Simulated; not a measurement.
# Telling polymorphs of BaReH9 apart by Ba-137

All values are calculated (DFT, PBE, plane waves and PAW, scalar-relativistic, 420 eV cutoff), not measured. Q(Ba-137) = 236.0 mb, I = 3/2. The cells come from the Materials Project (computed, not necessarily observed phases), with the atoms as given. Forces reach 0.2 eV/Å in them. Spin–orbit coupling is left out, which moves gradients at and beside heavy atoms (Ba, Re) by some per cent and at some sites by far more.

(1) Rank the structures by their largest Ba-137 |C_Q|, smallest first.
A.
BaReH9
Space group P3 (No. 143); a = 7.1699, c = 7.4832 Å, γ = 120.00°.

```
site  Wyckoff  site symmetry       x       y       z
 Ba1       1a            3..  0.0000  0.0000  0.5074
 Ba2       1c            3..  0.6667  0.3333  0.1794
 Ba3       1b            3..  0.3333  0.6667  0.8075
 Re4       1a            3..  0.0000  0.0000  0.0162
 Re5       1c            3..  0.6667  0.3333  0.6877
 Re6       1b            3..  0.3333  0.6667  0.2931
  H7       3d              1  0.7700  0.7634  0.0117
 H10       3d              1  0.9750  0.8197  0.1797
 H13       3d              1  0.0244  0.8418  0.8553
 H16       3d              1  0.4171  0.1153  0.6892
 H19       3d              1  0.5758  0.6845  0.2918
 H22       3d              1  0.6345  0.1492  0.8487
 H25       3d              1  0.3645  0.5157  0.1306
 H28       3d              1  0.6527  0.1564  0.5275
 H31       3d              1  0.3326  0.4938  0.4527
```
B.
BaReH9
Space group P6_3/mmc (No. 194); a = 5.2252, c = 9.6905 Å, γ = 120.00°.

| site | Wyckoff | site symmetry | x | y | z |
| --- | --- | --- | --- | --- | --- |
| Ba | 2a | -3m. | 0.0000 | 0.0000 | 0.5000 |
| Re | 2c | -6m2 | 0.6667 | 0.3333 | 0.7500 |
| H5 | 12k | .m. | 0.5332 | 0.0664 | 0.8736 |
| H9 | 6h | mm2 | 0.2994 | 0.1497 | 0.7500 |

Results:

(1) B (16.1 MHz), A (95.0 MHz).

Of two timed runs behind this (inputs of 22 to 33 atoms), the shorter needed 21 s of wall time and the longer 1.7 min, on one thread of Arm Neoverse V1 or Intel Xeon Platinum 8259CL (Skylake/Cascade Lake). Launch command: `dft run input.yaml --threads 1 --pin off --max-ram 2560MiB --backend cpu --events-out ev --progress --plain --runs-dir out`. The hosts were shared, so the times are rough. The program was a development build.
